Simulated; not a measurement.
Ge2Mo:

```
Mo Ge
1.0
    -1.66010    1.66010    4.09319
     1.66010   -1.66010    4.09319
     1.66010    1.66010   -4.09319
Mo Ge
1 2
Cartesian
  0.0000 0.0000 0.0000
  0.0000 0.0000 2.7697
  0.0000 0.0000 5.4167
```

The cell comes from a database or a generator and needn't be the stable form of this composition.

Base run:

- Program: an electronic-structure code
- Functional: LDA
- Potentials or basis: built-in PAW
- Cutoff: 420 eV (not typed: the program's choice for these potentials)
- k mesh: 11 × 11 × 11
- Occupations: fermi-dirac, width 0.05 eV
- Spin: no spin polarisation
- Hubbard terms: Mo d U = 5 eV

Its results: band gap on the k mesh none (metal or under the smearing width); pressure -6.3 GPa; largest force 0.327 eV/Å.

**Question.** The run is repeated on the same cell with these changes: hubbard terms from Mo d U = 5 eV to Mo d U = 8 eV. What comes out?

**Answer.** Band gap on the k mesh none (metal or under the smearing width); pressure -3.4 GPa; largest force 0.628 eV/Å.

Caveats: U without spin polarisation on a metal has little footing; the PAW data sets come from PBE, with cores solved anew for the run's functional, which leaves a small shift of forces and pressure; the U is typed as a test and isn't derived for this compound.

Of two timed runs behind this (LDA+U band structure; inputs of 3 atoms), the shorter needed 5.8 s of wall time and the longer 6.1 s, on 2 threads of Intel Xeon 6975P-C (Granite Rapids). Launch command: `dft run input.yaml --threads 2 --pin off --max-ram 5632MiB --backend cpu --events-out ev --progress --plain --runs-dir out`. The hosts were shared with other jobs. The program was a development build.
